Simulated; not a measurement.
Equation of state of VRu

```
V Ru
1.0
     3.00000    0.00000    0.00000
     0.00000    3.00000    0.00000
     0.00000    0.00000    3.00000
V Ru
1 1
Cartesian
  1.5000 1.5000 1.5000
  0.0000 0.0000 0.0000
```

Conventional cell: a = 3.000 Å, b = 3.000 Å, c = 3.000 Å, α = 90.00°, β = 90.00°, γ = 90.00°. V (atom 1) is surrounded by 8 Ru at 2.60 Å. Ru (atom 2) has 8 V at 2.60 Å as nearest neighbours.

The cell is COD entry 1527980, as deposited and not checked against the literature; nothing was relaxed.

The magnetic state is the one reached from the start moments; no search over orders was made, so it needn't be the ground state.

Levels of theory: DFT, PBE, all-electron LAPW, scalar-relativistic; DFT, PBE, PAW with the program's default frozen-core files, scalar-relativistic.

For LAPW: a Γ-centred 11×11×11 k mesh, Fermi–Dirac smearing of 0.08 eV, basis error target 0.25 meV/atom, spin-polarised from start moments V1 1.5 μB. PAW takes a cutoff of 420 eV at this cell. The runs share mesh, smearing and spin set-up. Plane-wave (PAW) pressures include the program's estimate of the Pulay term.

The cell above is scaled evenly, with fractional coordinates and shape held.

```tsv
V/V(cell)	V (Å³/atom)	P, LAPW (GPa)	P, PAW (GPa)	moment, LAPW (μB)	free energy over the lowest listed, PAW (meV/atom)
0.9405	12.697	?	?	?	?
0.9700	13.095	9.76	9.86	0.20	14.4
1.0000	13.500	1.65	1.74	0.38	0.0
1.0300	13.905	-5.20	-5.12	0.50	4.5
1.0600	14.310	-11.00	-10.93	0.59	25.0
```

Q: Fill in the row V/V(cell) = 0.9405.

A: P, LAPW (GPa) = 19.29, P, PAW (GPa) = 19.42, moment, LAPW (μB) = 0.00, free energy over the lowest listed, PAW (meV/atom) = 50.4.

Q: What do Birch–Murnaghan fits to the pressures give?

A: LAPW: V0 = 13.59 Å³/atom, B0 = 241 GPa, B0′ = 4.7; PAW: V0 = 13.60 Å³/atom, B0 = 241 GPa, B0′ = 4.8.

PAW's V0 lies 0.04 % from the all-electron value and its B0 0.0 %. Symmetry fixes shape and coordinates here, so this is the relaxed modulus.

Timing: 10 timed runs behind this (inputs of 2 atoms) needed 9.8 to 77 s of wall time each (median 41 s), on one thread (processor not recorded). Launch command: `dft run input.yaml --threads 1 --pin off --max-ram 3072MiB --backend cpu --events-out ev --progress --plain --runs-dir out`. The program was a development build.
